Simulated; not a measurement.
# SnAu5 (R32): reference runs

How does SnAu5 come out in PBE? The cell is run as given and disturbed.

Program: an electronic-structure code. These are calculated values, not measurements. Logs are shortened: lines on timing, memory, paths and dates and some standing lists are left out, and cuts for length are marked.

## Step 1: The structure

The structure is trigonal, space group R32 (No. 155). Conventional cell: a = 5.092 Å, b = 5.092 Å, c = 14.333 Å, α = 90.00°, β = 90.00°, γ = 120.00°. Au (site symmetry 2) is surrounded by 10 Au at 2.88 to 2.97 Å and 2 Sn at 2.94 Å. Around Au (site symmetry 3) lie 9 Au at 2.91 to 2.94 Å and 3 Sn at 2.94 Å. Around Sn (site symmetry 32) lie 12 Au at 2.94 Å.

## Step 2: Single point, PBE

input.yaml reads:

```yaml
crystal:
  lattice:
    - [2.546, 1.4699337854, 4.7776666667]
    - [-2.546, 1.4699337854, 4.7776666667]
    - [0.0, -2.9398675707, 4.7776666667]
  atoms:
    - { symbol: Au, position: [0.17365, 0.82635, 0.5] }
    - { symbol: Au, position: [0.82635, 0.5, 0.17365] }
    - { symbol: Au, position: [0.5, 0.17365, 0.82635] }
    - { symbol: Au, position: [0.3307, 0.3307, 0.3307] }
    - { symbol: Au, position: [0.6693, 0.6693, 0.6693] }
    - { symbol: Sn, position: [0.0, 0.0, 0.0] }
hamiltonian:
  xc: pbe
  pseudopotentials: { kind: paw }
kpoints:
  mp_grid: { grid: [6, 6, 6] }
scf:
  occupations: { method: fermi_dirac, width: 0.05 }
output:
  forces: true
  stress: true
  eigenvalues: true
```

Potentials or basis: built-in PAW.

Run with:

```
dft run input.yaml --threads 2 --pin off --max-ram 5120MiB --backend cpu --events-out ev --progress --plain --runs-dir out
```

Log:

```text
Warning: RAYON_NUM_THREADS=2 ignored (pool sized by the plan → 2); use --threads N
Engine: dft, aarch64-unknown-linux-gnu
Pseudopotentials: kind: paw
Pseudopotential: Au, paw, valence charge 19, recommended cutoff 420 eV (normal), Au.paw
Pseudopotential: Sn, paw, valence charge 14, recommended cutoff 420 eV (normal), Sn.paw
Functional definition: PBE
  parameter kappa = 0.804
  parameter beta = 0.06672455060314922
  exchange = pbe_x(kappa = kappa, mu = beta*pi^2/3)
  correlation = pbe_c(beta = beta)
Crystal: 6 atoms, lattice volume = 107.281 Å³
Basis set: ecut = 420 eV, 2121 PW (Γ), exchange–correlation on 80×80×80 points (8 copies of the dense FFT grid, shifted against one another)
Bands: 66, of which v1, the nominal top of the filled ones, is band 55 counted from 1 (54 counted from 0)
Symmetry: 6 space group operations
Space group: R32 (ITA 155), of the structure as read, at distance tolerance 4.8e-5 Å
k-points: 32 of 216 (time reversal used)
Non-local potential: Au, projectors of the file, l = 0: 3, l = 1: 2, l = 2: 2, l = 3: 1
Non-local potential: Sn, projectors of the file, l = 0: 2, l = 1: 2, l = 2: 2, l = 3: 2
PAW form: soft (Blöchl's): semilocal exchange-correlation on the pseudo side does not see the compensation charge
PAW one-centre angular grid: Au, 590 points (default); XC on 64 Gauss nodes
PAW one-centre angular grid: Sn, 590 points (default); XC on 64 Gauss nodes
Initial density: superposition of atomic densities (neutral atoms: chi_scale 0, normalization atom), corrected by the library's trained network
Initial wavefunctions: pseudopotential atomic-orbital guess
Functional: x = pbe(κ = 0.804, μ = 0.2195149727645171), c = pbe(β = 0.06672455060314922)
SCF iter   1: F=—  HF=-71770.936166 eV  |F-HF|=—  |Δ(HF+E_count)|=         —  Δρ=2.99e-3  dr2=7.95e-3  ethr=1.77e-3  ⟨swp⟩=6.3  Hψ=7516  notcnv=0  defer=17
preconditioner: auto → Kerker (q_TF=auto, 2.736 Å⁻¹)  [metal: Δε(μ)=0.009 eV  Ē_g=12.575 eV  σ=0.050 eV  W_gap=0.05  n_scr=34 (ndim 8)  ℏωp=29.8 eV  f_vac=0.000  D(μ)=3.18/eV (n_scr^D=20)]
SCF iter   2: F=—  HF=-71770.937171 eV  |F-HF|=—  |Δ(HF+E_count)|=   1.00e-3  Δρ=1.62e-3  dr2=2.32e-3  ethr=7.30e-6  ⟨swp⟩=2.2  Hψ=3546  notcnv=0  defer=79
SCF iter   3: F=—  HF=-71770.937473 eV  |F-HF|=—  |Δ(HF+E_count)|=   3.03e-4  Δρ=3.91e-4  dr2=2.90e-4  ethr=2.13e-6  ⟨swp⟩=2.5  Hψ=2880  notcnv=0  defer=79
SCF iter   4: F=—  HF=-71770.937435 eV  |F-HF|=—  |Δ(HF+E_count)|=   3.80e-5  Δρ=1.06e-4  dr2=2.49e-5  ethr=2.66e-7  ⟨swp⟩=2.3  Hψ=2720  notcnv=0  defer=79
SCF iter   5: F=—  HF=-71770.937419 eV  |F-HF|=—  |Δ(HF+E_count)|=   1.60e-5  Δρ=2.62e-5  dr2=1.45e-6  ethr=2.28e-8  ⟨swp⟩=2.1  Hψ=2912  notcnv=0  defer=79
SCF iter   6: F=-71770.937419 eV  HF=-71770.937419 eV  |F-HF|=5.29e-8  |Δ(HF+E_count)|=   1.13e-7  Δρ=9.55e-6  dr2=7.68e-8  ethr=9.17e-11  ⟨swp⟩=8.6  Hψ=10368  notcnv=0
SCF 1 converged in 6 iterations: F = -71770.937419 eV  dr2 = 7.68e-8
SCF converged after 6 iterations
Free energy (F): -71770.937419 eV
Harris-Foulkes:  -71770.937419 eV  (|F-HF|=5.29e-8)
Internal energy: -71770.912111 eV  (E = F + TS)
E sigma→0 (E₀):  -71770.924765 eV
Entropy (-TS):   -0.025308 eV (-4.218 meV/atom)
Fermi energy:    19.520482 eV
--- Per-component energies (eV) ---
  E_band       = -1132.152025
  E_kinetic    = 3214.828478
  E_local      = -9576.698331  (includes V_loc(G=0)·N_el)
  E_nonlocal   = 337.934277
  E_hartree    = 4266.193267
  E_xc         = -1524.696533
  E_vxc        = -1475.242401  (∫ρ·V_xc dr)
  E_paw        = -52671.336188  (= ΣΔE_a)
  E_vpaw       = -2165.358355  (= ΣTr[D̂ρ^β])
  E_aug_tail   = 0.007148  (compensation charges beyond the density's cutoff)
  E_ewald      = -15817.144228
  E_smearing   = -0.025308  (= −TS)
  E_closure    = -0.000000  (closes the sum)
  Σ components = -71770.937419   (vs F -71770.937419, Δ=0.00e0)
--- Forces (eV/Å), atoms counted from 1 ---
  atom   1  Au    -0.08602525     0.00000000     0.00000000
  atom   2  Au     0.04301263     0.07450005    -0.00000000
  atom   3  Au     0.04301263    -0.07450005     0.00000000
  atom   4  Au    -0.00000000    -0.00000000    -0.04532055
  atom   5  Au    -0.00000000     0.00000000     0.04532055
  atom   6  Sn    -0.00000000    -0.00000000     0.00000000
  max |Σ_I F_I| component: 6.48e-17 eV/Å
--- Stress (GPa, compression-positive) ---
        8.297844      -0.000000      -0.000000
       -0.000000       8.297844      -0.000000
       -0.000000      -0.000000       7.291012
  P = ⅓ Tr σ = 7.9622 GPa (79.622 kbar)
--- Band table (eV; the first three rows and the last of 32) ---
  k-point 0: bands = ["-86.2859", "-86.2813", "-86.1492", "-86.1425", "-86.1425", "-37.7956", "-37.7956", "-37.7613", "-37.7299", "-37.7299", "-37.7148", "-37.6421", "-37.6421", "-37.6393", "-37.5999", "-37.5999", "-37.5968", "-37.5670", "-37.5115", "-37.5115", "-2.2964", "-2.2964", "-2.2958", "-2.2859", "-2.2859", "8.4786", "12.0428", "13.3168", "13.3168", "13.3661", "13.5285", "13.5285", "13.7674", "14.3881", "14.4759", "14.4759", "14.6317", "14.6317", "14.7691", "14.9654", "14.9654", "15.2115", "15.2795", "15.2795", "15.6845", "15.6845", "16.3995", "16.3995", "16.7876", "16.8501", "16.8501", "17.1888", "18.7802", "20.7421", "20.7421", "21.1838", "21.6230", "22.0820", "22.0820", "23.3925", "23.3925", "23.9373", "24.1914", "25.4230", "25.4230", "31.4432"]
  k-point 1: bands = ["-86.2856", "-86.2816", "-86.1487", "-86.1428", "-86.1427", "-37.7979", "-37.7914", "-37.7568", "-37.7322", "-37.7283", "-37.7159", "-37.6522", "-37.6442", "-37.6334", "-37.6055", "-37.5968", "-37.5822", "-37.5632", "-37.5226", "-37.5145", "-2.2982", "-2.2969", "-2.2945", "-2.2870", "-2.2848", "8.7410", "12.1621", "12.8507", "13.1094", "13.2723", "13.4297", "13.8128", "13.9742", "14.0670", "14.3653", "14.4423", "14.5550", "14.7050", "14.8549", "14.9824", "15.1263", "15.2221", "15.3952", "15.4562", "15.5563", "15.6744", "15.9943", "16.4661", "16.6662", "16.8063", "16.9174", "17.9951", "18.5721", "19.5822", "19.9738", "21.2260", "21.4144", "22.1358", "22.4134", "22.6211", "23.3610", "24.6340", "25.8961", "26.8001", "27.1682", "29.7004"]
  k-point 2: bands = ["-86.2849", "-86.2823", "-86.1474", "-86.1438", "-86.1430", "-37.8014", "-37.7826", "-37.7459", "-37.7372", "-37.7262", "-37.7191", "-37.6614", "-37.6439", "-37.6310", "-37.6054", "-37.5956", "-37.5664", "-37.5520", "-37.5461", "-37.5232", "-2.3019", "-2.2980", "-2.2922", "-2.2879", "-2.2839", "9.4449", "11.8861", "12.7825", "12.9138", "13.0375", "13.3146", "13.6432", "13.8657", "14.0059", "14.1749", "14.4223", "14.6010", "14.6348", "14.8247", "15.0695", "15.1396", "15.3115", "15.4100", "15.6156", "15.6230", "15.9379", "16.2163", "16.4850", "16.6298", "16.6619", "17.0096", "17.5206", "18.4053", "18.7142", "19.4216", "20.5217", "20.9281", "22.1754", "22.2416", "23.4177", "24.8507", "26.4534", "27.6875", "28.7299", "29.2879", "29.4970"]
  k-point 31: bands = ["-86.2858", "-86.2813", "-86.1494", "-86.1425", "-86.1425", "-37.7921", "-37.7921", "-37.7275", "-37.7275", "-37.7071", "-37.7026", "-37.6638", "-37.6463", "-37.6463", "-37.6164", "-37.6005", "-37.6005", "-37.5903", "-37.5125", "-37.5125", "-2.2974", "-2.2974", "-2.2926", "-2.2849", "-2.2849", "9.6610", "11.1563", "13.2243", "13.2243", "13.4429", "13.4429", "13.6270", "13.7860", "14.0752", "14.2332", "14.2332", "14.6056", "14.6074", "14.6302", "14.6302", "15.1760", "15.1760", "15.2564", "15.2564", "15.3067", "16.2108", "16.2108", "16.5196", "16.5196", "16.6128", "16.6128", "16.7376", "18.6700", "20.4059", "20.4059", "20.8816", "21.4458", "21.4458", "24.6661", "24.9121", "24.9121", "25.7879", "26.3294", "26.3294", "28.4778", "28.4791"]
```

Wall time 10 s (2 threads of Arm Neoverse V1, shared host); peak memory 0.47 GiB.

Results:

| Property | Result |
| --- | --- |
| Free energy | -71770.9374 eV |
| Pressure | 8.0 GPa |
| Largest force | 0.086 eV/Å |
| Band gap on the k mesh | none (metal or under the smearing width) |

Forces in eV/Å, atoms in the order of the input:
```
Au  -0.086  0.000  0.000
Au   0.043  0.075  0.000
Au   0.043 -0.075  0.000
Au   0.000  0.000 -0.045
Au   0.000  0.000  0.045
Sn   0.000  0.000  0.000
```

## Step 3: Single point, PBE (atoms moved at random, drawn with an rms of 0.05 Å)

input.yaml reads:

```yaml
crystal:
  lattice:
    - [2.546, 1.4699337854, 4.7776666667]
    - [-2.546, 1.4699337854, 4.7776666667]
    - [0.0, -2.9398675707, 4.7776666667]
  atoms:
    - { symbol: Au, position: [0.178666, 0.832714, 0.491166] }
    - { symbol: Au, position: [0.813749, 0.503597, 0.173935] }
    - { symbol: Au, position: [0.483905, 0.182843, 0.828271] }
    - { symbol: Au, position: [0.316992, 0.339123, 0.32997] }
    - { symbol: Au, position: [0.663523, 0.680942, 0.671595] }
    - { symbol: Sn, position: [0.005752, 0.006953, -0.007592] }
hamiltonian:
  xc: pbe
  pseudopotentials: { kind: paw }
kpoints:
  mp_grid: { grid: [6, 6, 6] }
scf:
  occupations: { method: fermi_dirac, width: 0.05 }
output:
  forces: true
  stress: true
  eigenvalues: true
  write_density: true
  write_potential: true
  elf: true
  volumetric_format: npy
```

Potentials or basis: built-in PAW.

Run with:

```
dft run input.yaml --threads 2 --pin off --max-ram 5120MiB --backend cpu --events-out ev --progress --plain --runs-dir out
```

Log:

```text
Warning: RAYON_NUM_THREADS=2 ignored (pool sized by the plan → 2); use --threads N
[... 1 set-up line as earlier in the session ...]
[... 69 lines left out ...]
  k-point 2: bands = ["-86.2941", "-86.2849", "-86.1609", "-86.1550", "-86.1342", "-37.8107", "-37.7893", "-37.7547", "-37.7428", "-37.7286", "-37.7268", "-37.6653", "-37.6555", "-37.6340", "-37.6115", "-37.5980", "-37.5807", "-37.5550", "-37.5438", "-37.5275", "-2.2959", "-2.2924", "-2.2881", "-2.2836", "-2.2785", "9.4468", "11.8872", "12.7356", "12.8981", "13.0000", "13.3170", "13.6219", "13.8447", "13.9887", "14.1636", "14.4265", "14.6057", "14.6469", "14.7895", "15.0226", "15.1591", "15.3044", "15.4259", "15.6131", "15.6418", "15.9293", "16.2011", "16.4750", "16.6248", "16.7089", "17.0306", "17.5168", "18.4365", "18.6913", "19.4632", "20.4565", "20.9159", "22.1666", "22.2414", "23.4238", "24.9021", "26.4703", "27.6421", "28.7844", "29.3066", "29.5069"]
  k-point 111: bands = ["-86.2944", "-86.2846", "-86.1618", "-86.1544", "-86.1340", "-37.8010", "-37.7983", "-37.7323", "-37.7294", "-37.7182", "-37.7069", "-37.6755", "-37.6583", "-37.6400", "-37.6339", "-37.6118", "-37.6024", "-37.5850", "-37.5176", "-37.5142", "-2.2920", "-2.2911", "-2.2885", "-2.2821", "-2.2786", "9.6508", "11.1550", "13.2175", "13.2527", "13.4111", "13.4634", "13.6122", "13.7579", "14.0893", "14.1859", "14.2063", "14.5231", "14.5921", "14.6326", "14.6640", "15.1756", "15.1928", "15.2120", "15.2320", "15.3505", "16.1753", "16.2176", "16.5190", "16.5395", "16.6120", "16.6248", "16.7204", "18.6926", "20.3482", "20.4697", "20.8467", "21.3492", "21.5877", "24.5920", "24.8264", "24.9693", "25.8626", "26.2374", "26.4316", "28.3466", "28.5594"]
```

rho_z.tsv:

```text
# z_ang	rho[e/angstrom^3]
# format = dft-planar-average/11
# lattice	2.546000000	1.469933785	4.777666667
# lattice	-2.546000000	1.469933785	4.777666667
# lattice	0.000000000	-2.939867571	4.777666667
# sites	6
# site	79	-1.665206208	0.042698637	7.178663939
# site	79	0.789646992	1.425065527	7.124843524
# site	79	0.766503852	-1.454931641	7.142702442
# site	79	-0.056345526	-0.005622497	4.711185435
# site	79	-0.044348774	0.001874166	9.632062660
# site	50	-0.003057746	0.040994983	0.024428210
0.000000	8.720633e-1
0.140243	8.582389e-1
0.280486	8.519749e-1
0.420729	8.576659e-1
0.560972	8.771844e-1
0.701215	9.119985e-1
[... 32 lines left out ...]
5.329231	9.028593e-1
5.469474	8.880034e-1
```

v_z.tsv:

```text
# z_ang	v_es[eV]	v_tot[eV]
# format = dft-planar-average/11
# xc	pbe
# density_cutoff_ev	1680
# datasets	Au=:simpson_from_first_knot:soft	Sn=:simpson_from_first_knot:soft
# lattice	2.546000000	1.469933785	4.777666667
# lattice	-2.546000000	1.469933785	4.777666667
# lattice	0.000000000	-2.939867571	4.777666667
# sites	6
# site	79	-1.665206208	0.042698637	7.178663939
# site	79	0.789646992	1.425065527	7.124843524
# site	79	0.766503852	-1.454931641	7.142702442
# site	79	-0.056345526	-0.005622497	4.711185435
# site	79	-0.044348774	0.001874166	9.632062660
# site	50	-0.003057746	0.040994983	0.024428210
0.000000	1.510456e1	2.391833e0
0.140243	1.488549e1	2.231215e0
0.280486	1.435597e1	1.791268e0
0.420729	1.361923e1	1.143609e0
0.560972	1.280751e1	3.926735e-1
0.701215	1.201956e1	-3.785429e-1
[... 32 lines left out ...]
5.329231	1.449501e1	1.804566e0
5.469474	1.497028e1	2.248478e0
```

It took 54 s on 2 threads of Arm Neoverse V1, shared host; peak memory 0.76 GiB.

Results:

```yaml
Free_energy: -71770.8970 eV
Pressure: 8.4 GPa
Largest_force: 0.462 eV/Å
Band_gap_on_the_k_mesh: none (metal or under the smearing width)
```

Forces on the atoms (eV/Å):
```
Au  -0.255 -0.253  0.014
Au   0.090  0.116  0.256
Au   0.200  0.149  0.315
Au   0.027  0.108 -0.054
Au   0.134  0.118 -0.186
Sn  -0.197 -0.238 -0.343
```

The run has no spin-orbit coupling, so splittings on Au are missing.
